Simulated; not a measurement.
## BeCo: the effect of fixed moment

The system is BeCo.

```
CELL_PARAMETERS angstrom
2.60600 0.00000 0.00000
0.00000 2.60600 0.00000
0.00000 0.00000 2.60600
ATOMIC_POSITIONS crystal
Co 0.50000 0.50000 0.50000
Be 0.00000 0.00000 0.00000
```

Alike in all runs:

| Quantity | Value |
| --- | --- |
| Program | unnamed code |
| Task | single point |
| Functional | PBE |
| Potentials or basis | built-in PAW |
| Cutoff | 420 eV (not typed: the program's choice for these potentials) |
| k mesh | 9 × 9 × 9 |
| Occupations | fermi-dirac, width 0.05 eV |

```tsv
fixed moment	spin	starting moments	energy over the lowest run (meV/atom)	pressure (GPa)
0	collinear spin, program default start	-	5.0	-3.2
0.5	collinear spin, ferromagnetic start	[0.5, 0.0] μB	0.0	-2.5
1	collinear spin, ferromagnetic start	[1.0, 0.0] μB	62.1	1.2
1.5	collinear spin, ferromagnetic start	[1.5, 0.0] μB	174.6	7.2
2	collinear spin, ferromagnetic start	[2.0, 0.0] μB	?	?
2.5	collinear spin, ferromagnetic start	[2.5, 0.0] μB	661.7	21.7
3	collinear spin, ferromagnetic start	[3.0, 0.0] μB	1183.0	31.4
4	collinear spin, ferromagnetic start	[4.0, 0.0] μB	2816.3	64.3
```

Problem. What does the run with fixed moment 2 give?

Solution. Energy over the lowest run 366.2 meV/atom; pressure 13.8 GPa.

Worked out: A parabola through the other rows of the energy over the lowest run, of slope 660 meV/atom per unit of fixed moment there, gives 358.8 meV/atom, against the run's 366.2. A parabola through the other rows of the pressure, of slope 16.5 GPa per unit of fixed moment there, gives 12.7 GPa, against the run's 13.8.

Caveats: the total moment is fixed, so each spin has its own Fermi level; the thresholds are loose for stress; the pressure on the cell as given is tens of GPa (some runs).

Cost: 8 timed runs behind this (PBE single point; inputs of 2 atoms) needed 0.72 to 0.95 s of wall time each (median 0.84 s), on 2 threads of Intel Xeon 6975P-C (Granite Rapids). Launch command: `dft run input.yaml --threads 2 --pin off --max-ram 5632MiB --backend cpu --events-out ev --progress --plain --runs-dir out`. The hosts were shared, and the program was a development build.
